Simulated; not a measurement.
MnAu: the effect of functional

MnAu:

```
Au Mn
1.0
     3.25126    0.00000    0.00000
     0.00000    3.25126    0.00000
     0.00000    0.00000    3.37478
Au Mn
1 1
Direct
  0.00000 0.00000 0.00000
  0.50000 0.50000 0.50000
```

The cell comes from a database or a generator and needn't be the stable form of this composition.

The cell isn't the ideal one: volume scaled by 1.06.

Alike in all runs:

| Property | Result |
| --- | --- |
| Program | unnamed code |
| Task | single point |
| Potentials or basis | built-in PAW |
| k mesh | 8 × 8 × 8 |
| Occupations | fermi-dirac, width 0.05 eV |
| Spin | collinear spin, ferromagnetic start |
| Starting moments | [0.0, 4.0] μB |

| functional | cutoff | pressure (GPa) | moment (μB) |
| --- | --- | --- | --- |
| LDA | 420 eV (not typed: the program's choice for these potentials) | ? | ? |
| PBEsol | 420 eV (not typed: the program's choice for these potentials) | -12.3 | 4.24 |
| r2SCAN | 500 eV (not typed: the program's choice for these potentials) | -7.4 | 4.41 |

Q: What does the run with functional LDA give?

A: Pressure -16.8 GPa; moment 4.16 μB.

Caveats: the PAW data sets come from PBE, with cores solved anew for the run's functional, which leaves a small shift of forces and pressure; the magnetic or orbital state may not be the lowest (some runs).

Wall time of the runs with 2 atoms in the input: PBEsol single point, 15 s; LDA single point, 16 s; r2SCAN single point, 35 s. They ran on 2 threads of Intel Xeon at 2.5 GHz (Skylake/Cascade Lake). The times give a sense of scale, and aren't a controlled comparison. The hosts were shared, so the times are rough. The program was a development build.
